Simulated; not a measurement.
**Trial structures of Ag2O: starts and ends**

Computed with an electronic-structure code, DFT PBE, scalar-relativistic, plane waves, PAW. All cells share a 420 eV cutoff and Γ-centred k meshes spaced about 0.3 Å⁻¹ or finer (0.25 for metals, 2π included). Collinear spin in cells that started with moments and kept them past the coarse steps, no spin elsewhere.

Each guess was relaxed in cell and atoms at zero pressure, within the symmetry of its start. Temperature and zero-point effects are left out. Coordination counts O atoms around Ag (those within 1.25 times the shortest such distance or 1.15 times the sum of covalent radii).

| guess | made from | start group | V start (Å³/atom) | end group | V end (Å³/atom) | coordination at the end | gap on mesh (eV) | largest moment (μB) | E over the lowest end (meV/atom) |
| --- | --- | --- | --- | --- | --- | --- | --- | --- | --- |
| 1 | random cell | P-3m1 | 18.1 | P-3m1 (anti-cadmium iodide) | 14.7 | Ag 3 | 0 | - | 127 |
| 2 | random cell | Pn-3m | 17.4 | Pn-3m (cuprite) | 18.6 | Ag 2 | 0 | - | 0 |
| 3 | SnS2 type | P6_3mc | 15.9 | ? | ? | ? | ? | ? | ? |
| 4 | random cell | C2/c | 18.5 | C2/m | 17.0 | Ag 2 | 0 | - | 108 |
| 5 | random cell | C2/m | 17.8 | I4/mmm | 17.8 | Ag 2 | 0 | - | 115 |

Guess 3 as it starts:

```cif
data_structure
_symmetry_space_group_name_H-M 'P6_3mc'
_symmetry_Int_Tables_number 186
_cell_length_a 3.2043
_cell_length_b 3.2043
_cell_length_c 10.7561
_cell_angle_alpha 90.000
_cell_angle_beta 90.000
_cell_angle_gamma 120.000
_cell_volume 95.64
loop_
_atom_site_label
_atom_site_type_symbol
_atom_site_symmetry_multiplicity
_atom_site_Wyckoff_symbol
_atom_site_fract_x
_atom_site_fract_y
_atom_site_fract_z
_atom_site_occupancy
Ag1 Ag 2 b 0.66667 0.33333 0.74340 1
Ag2 Ag 2 a 0.00000 0.00000 0.00659 1
O1 O 2 b 0.33333 0.66667 0.62501 1
```

Task: Predict the end of this guess and its energy over the lowest end.

Result: It ends in space group P6_3mc (No. 186), with a = 3.154 Å, c = 10.259 Å, 14.7 Å³/atom and no gap, with moments up to 0.2 μB. It lies 149 meV/atom over the lowest end, above guess 1 and so the highest of the set. Counting O atoms around Ag, this end has Ag 3 and the lowest (guess 2) has Ag 2.

```cif
data_structure
_symmetry_space_group_name_H-M 'P6_3mc'
_symmetry_Int_Tables_number 186
_cell_length_a 3.1536
_cell_length_b 3.1536
_cell_length_c 10.2588
_cell_angle_alpha 90.000
_cell_angle_beta 90.000
_cell_angle_gamma 120.000
_cell_volume 88.36
loop_
_atom_site_label
_atom_site_type_symbol
_atom_site_symmetry_multiplicity
_atom_site_Wyckoff_symbol
_atom_site_fract_x
_atom_site_fract_y
_atom_site_fract_z
_atom_site_occupancy
Ag1 Ag 2 b 0.66667 0.33333 0.76753 1
Ag2 Ag 2 a 0.00000 0.00000 0.97967 1
O1 O 2 b 0.33333 0.66667 0.62780 1
```

The zero of energy is the elements' standard structures at the same level (O₂ as a molecule); no fitted shifts are applied.

Task: Is the lowest end bound against the elements?

Result: Yes: its formation energy is −0.09 eV/atom. A negative formation energy is needed for stability but isn't enough: competing phases decide.

The k mesh leaves some 4 meV/atom of noise in the energy of each metallic cell. The zero gap of Pn-3m, C2/m, I4/mmm may come from the functional, which often closes small gaps. The magnetic state reached may not be the lowest. With atoms moved at random, Pn-3m came back. Without a clear test, and held by symmetry: C2/m, I4/mmm, P-3m1 and P6_3mc. The P-3m1 cell has the structure into which a cell as deposited in COD relaxes. Some candidate types were left out of the draw beforehand, so a known form may be missing.

Cost: 12 of the runs behind this (inputs of 3 to 6 atoms; 1 unconverged or failed) lasted 3.4 s to 2.2 min of wall time each (median 16 s), on one thread of Intel Xeon 6975P-C (Granite Rapids). Launch command: `dft run input.yaml --threads 1 --pin off --max-ram 2560MiB --backend cpu --events-out ev --progress --plain --runs-dir out`. The hosts were shared, and the program was a development build.
